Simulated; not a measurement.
The system is ZrS3.

```
CELL_PARAMETERS angstrom
5.17848 0.00000 0.00000
0.00000 3.65162 0.00000
-1.18822 0.00000 9.12082
ATOMIC_POSITIONS crystal
Zr 0.71524 0.25000 0.34821
Zr 0.28476 0.75000 0.65179
S 0.47662 0.75000 0.17619
S 0.52338 0.25000 0.82381
S 0.76214 0.75000 0.55279
S 0.23786 0.25000 0.44721
S 0.12574 0.25000 0.82409
S 0.87426 0.75000 0.17591
```

The cell comes from a database or a generator and needn't be the stable form of this composition.

Base run:

```yaml
Program: an electronic-structure code
Functional: HSE06
Potentials_or_basis: built-in PAW
Cutoff: 420 eV
Density_cutoff: 1680 eV
k_mesh: 4 × 6 × 2
Occupations: fixed
Spin: no spin polarisation
```

Its results: band gap on the k mesh 2.02 eV, indirect (least direct gap 2.05 eV); largest force 0.190 eV/Å.

**Question.** The run is repeated on the same cell with these changes: functional from HSE06 to PBE0; level from hse06 to pbe0. What comes out?

**Answer.** Band gap on the k mesh 2.72 eV, indirect (least direct gap 2.75 eV); largest force 0.198 eV/Å.

Caveats: the PAW data sets come from PBE, with cores solved anew for the run's functional, which leaves a small shift of forces and pressure.

Not every run made on this cell is shown here.

Wall-clock times with 8 atoms in the input: PBE0 band structure, 88 s; HSE06 band structure, 93 s. They ran on one NVIDIA H100 GPU, with 2 threads of AMD EPYC 7R13 (Zen 3). Each time covers all that its run computed. The hosts were shared, so the times are rough. The program was a development build.
